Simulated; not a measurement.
**Calculated with an electronic-structure code: CsIO3, settings compared**

The command:

```bash
dft run input.yaml --threads 1 --pin off --max-ram 2560MiB --backend cpu --events-out ev --progress --plain --runs-dir out
```

input.yaml:

```yaml
crystal:
  lattice:
    - [3.289756, 1.899344, 2.685227]
    - [-3.289756, 1.899344, 2.685227]
    - [0.0, -3.798687, 2.685227]
  atoms:
    - { symbol: Cs, position: [0.3119, 0.3119, 0.3119] }
    - { symbol: I, position: [0.8033, 0.8033, 0.8033] }
    - { symbol: O, position: [0.8117, 0.3986, 0.8117] }
    - { symbol: O, position: [0.8117, 0.8117, 0.3986] }
    - { symbol: O, position: [0.3986, 0.8117, 0.8117] }
  symmetry: { tolerance: 0.0003 }
kpoints:
  mp_grid: { grid: [4, 4, 4], shift: [0, 0, 0] }
magnetization:
  spin_polarized: false
scf:
  occupations: { method: cold, width: 0.0878 }
hamiltonian:
  pseudopotentials: { kind: paw }
  xc: pbe
basis:
  ecutwfc: 420
output:
  forces: true
  stress: true
  eigenvalues: true
```

Origin of the cell: a database entry, scaled a little.

Output of this run (shortened):

```
Warning: crystal.lattice misses the space group found at crystal.symmetry.tolerance 3.0e-4 in a digit that the deck types, which is why this is a warning: making the lattice exact moves one o […]
Pseudopotentials: kind: paw
Pseudopotential: Cs, paw, valence charge 9, recommended cutoff 420 eV (normal), Cs.paw
Pseudopotential: I, paw, valence charge 17, recommended cutoff 420 eV (normal), I.paw
Pseudopotential: O, paw, valence charge 6, recommended cutoff 420 eV (normal), O.paw
Functional definition: PBE
  exchange = pbe_x(kappa = kappa, mu = beta*pi^2/3)
  correlation = pbe_c(beta = beta)
Crystal: 5 atoms, lattice volume = 100.670 Å³
Basis set: ecut = 420 eV, 1935 PW (Γ), exchange–correlation on 64×64×64 points (8 copies of the dense FFT grid, shifted against one another)
Bands: 27, of which v1, the nominal top of the filled ones, is band 22 counted from 1 (21 counted from 0)
Symmetry: 6 space group operations
[… 8 lines left out …]
Initial density: superposition of atomic densities (neutral atoms: chi_scale 0, normalization atom), corrected by the library's trained network
Functional: x = pbe(κ = 0.804, μ = 0.219515), c = pbe(β = 0.066725)
SCF iter   1: F=—  HF=-14882.863623 eV  Δρ=3.47e-3  dr2=7.94e-3
SCF iter   2: F=—  HF=-14882.862972 eV  S|Δr|=    0.00e0  Δρ=1.80e-3  dr2=1.86e-3  defer=1
SCF iter   3: F=—  HF=-14882.863025 eV  S|Δr|=    0.00e0  Δρ=6.98e-4  dr2=4.77e-4  defer=1
SCF iter   4: F=—  HF=-14882.863022 eV  S|Δr|=    0.00e0  Δρ=1.88e-4  dr2=3.24e-5  defer=1
SCF iter   5: F=—  HF=-14882.862860 eV  S|Δr|=    0.00e0  Δρ=7.21e-5  dr2=5.40e-6  defer=1
SCF iter   6: F=—  HF=-14882.862863 eV  S|Δr|=    0.00e0  Δρ=1.87e-5  dr2=3.23e-7  defer=1
SCF iter   7: F=-14882.862863 eV  HF=-14882.862863 eV  S|Δr|=    0.00e0  Δρ=4.05e-6  dr2=1.15e-8
SCF 1 converged in 7 iterations: F = -14882.862863 eV  dr2 = 1.15e-8
SCF converged after 7 iterations
Stability not checked: this state was not tested for a lower state beside it, because cold or Methfessel-Paxton smearing, or corrected tetrahedra, fill the levels in a way that the test cannot read (fill_not_monotonic; […]
Free energy (F): -14882.862863 eV
Harris-Foulkes:  -14882.862863 eV  (|F-HF|=1.54e-8)
Internal energy: -14882.862863 eV  (E = F + TS)
E sigma→0 (E₀):  -14882.862863 eV
Fermi energy:    6.422666 eV
--- Per-component energies (eV) ---
  E_band       = -470.466596
  E_kinetic    = 854.713729
  E_local      = -3772.721797  (includes V_loc(G=0)·N_el)
  E_nonlocal   = 82.228115
  E_hartree    = 1721.216020
  E_xc         = -523.814354
  E_vxc        = -537.553691  (∫ρ·V_xc dr)
  E_paw        = -10354.201930  (= ΣΔE_a)
  E_vpaw       = -539.574540  (= ΣTr[D̂ρ^β])
  E_aug_tail   = 0.007221  (compensation charges beyond the density's cutoff)
  E_ewald      = -2890.289868
  E_smearing   = 0.000000  (= −TS)
  Σ components = -14882.862863   (vs F -14882.862863, Δ=0.00e0)
--- Forces (eV/Å), atoms counted from 1 ---
  atom   1  Cs     0.000000     0.000000     0.004560
  atom   2  I      0.000000    -0.000000    -3.530850
  atom   3  O     -0.235855     0.136171     1.175422
  atom   4  O      0.000000    -0.272342     1.175422
  atom   5  O      0.235855     0.136171     1.175422
  max |Σ_I F_I| component: 2.45e-5 eV/Å
--- Stress (GPa, compression-positive) ---
       -0.410423      -0.000000       0.000000
        0.000000      -0.410423      -0.000000
        0.000000      -0.000000      -5.059148
  P = ⅓ Tr σ = -1.9600 GPa (-19.600 kbar)
```

The same input was run again with these changes:

1. `scf.occupations.width` 0.0878 → 0.025
2. `basis.ecutwfc` 420 → "400 eV"; `crystal.symmetry` { tolerance: 0.0003 } → { detect: false }; `kpoints.mp_grid.shift` [0, 0, 0] → [0.5, 0.5, 0.5]
3. `kpoints.mp_grid.grid` [4, 4, 4] → [3, 3, 3]; `hamiltonian.xc` pbe → r2scan; `scf.algorithm` default → density_mixing
4. `scf.convergence.dr2_threshold` default → 1.0e-14; `scf.max_iter` default → 60

```csv
run,end,SCF iterations,P (GPa),max force component (eV/Å),moment (μB),ΔE(σ→0) (meV/atom)
base,converged,7,-1.96,3.531,–,0
1,converged,7,-1.96,3.531,–,0.00
2,converged,8,-2.01,3.558,–,4.50
3,converged,7,-5.25,4.588,–,–
4,converged,13,-1.96,3.531,–,0.00
```

Energies are compared only where functional, datasets, charge and starting cell are the same.

Not properties of the system: run 3 (too coarse or loose: `kpoints.mp_grid.grid` = [3, 3, 3]).

Caveats of the base run: no spin-orbit coupling, though heavy elements are present; the database entry stands far from equilibrium and may be faulty.

Run 2: the cutoff lies below the datasets' advice.
Run 3: the cutoff lies below the datasets' advice.

The base run ran for 2.2 s on 1 thread of Intel(R) Xeon(R) 6975P-C (Granite Rapids), with other jobs on the host, peak memory 0.39 GiB, from the program's own first density.
